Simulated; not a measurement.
# AlGaP2 under changes of volume

One of the cells (20.379 Å³/atom); the others are scaled copies at fixed shape and fractional positions:

```xyz
4
Lattice="3.8655 0.0000 0.0000 0.0000 3.8655 0.0000 0.0000 0.0000 5.4556" Properties=species:S:1:pos:R:3 pbc="T T T"
Ga    0.0000    0.0000    0.0000
P     1.9327    0.0000    4.0896
P     0.0000    1.9327    1.3660
Al    1.9327    1.9327    2.7278
```

The cell comes from a database or a generator and needn't be the stable form of this composition.

| Quantity | Value |
| --- | --- |
| Program | unnamed code |
| Functional | PBEsol |
| Potentials or basis | built-in PAW |
| Cutoff | 420 eV (not typed: the program's choice for these potentials) |
| k mesh | 7 × 7 × 5 |
| Occupations | fermi-dirac, width 0.05 eV |
| Spin | no spin polarisation |

```tsv
volume (Å³/atom)	energy over the lowest point (meV/atom)	pressure (GPa)	gap on the mesh (eV)	largest force (eV/Å)
19.157	19.08	5.6	1.39	0.078
19.564	?	?	?	?
19.972	1.39	1.5	1.47	0.061
20.379	0.00	-0.3	1.50	0.052
20.787	2.91	-1.9	1.54	0.043
21.195	9.69	-3.4	1.56	0.034
21.602	19.94	-4.7	1.59	0.025
```

Problem. What does the run at 19.564 Å³/atom give?

Solution. Energy over the lowest point 7.57 meV/atom; pressure 3.4 GPa; gap on the mesh 1.43 eV; largest force 0.070 eV/Å.

Worked out: A Birch-Murnaghan fit of order 3 (a polynomial in V^(-2/3)) to the other rows has its minimum at 20.30 Å³/atom with B0 = V·E''(V) = 86 GPa and B' = 4.3 at fixed shape and positions, which overstates the stiffness. It gives 7.58 meV/atom at 19.564 Å³/atom, against the run's 7.57, and -dE/dV = 3.4 GPa, against 3.4. A straight line through the other rows of the gap, of slope 1.66 eV per unit of ln V, gives 1.43 eV, against the run's 1.43.

Energies are extrapolated to zero smearing.

Caveats: odd divisions of the mesh miss points on the zone boundary, where band edges often lie, so the gap on the mesh can be too wide; the PAW data sets come from PBE, with cores solved anew for the run's functional, which leaves a small shift of forces and pressure.

A mesh can miss the band edges. Spin-orbit coupling on Ga is left out.

Run times: 7 timed runs behind this (PBEsol single point; inputs of 4 atoms) took 2.8 to 4 s of wall time each (median 3 s), on one thread of Intel Xeon at 2.3 GHz. Launch command: `dft run input.yaml --threads 1 --pin off --max-ram 3584MiB --backend cpu --events-out ev --progress --plain --runs-dir out`. The hosts were shared, so the times are rough. The program was a development build.
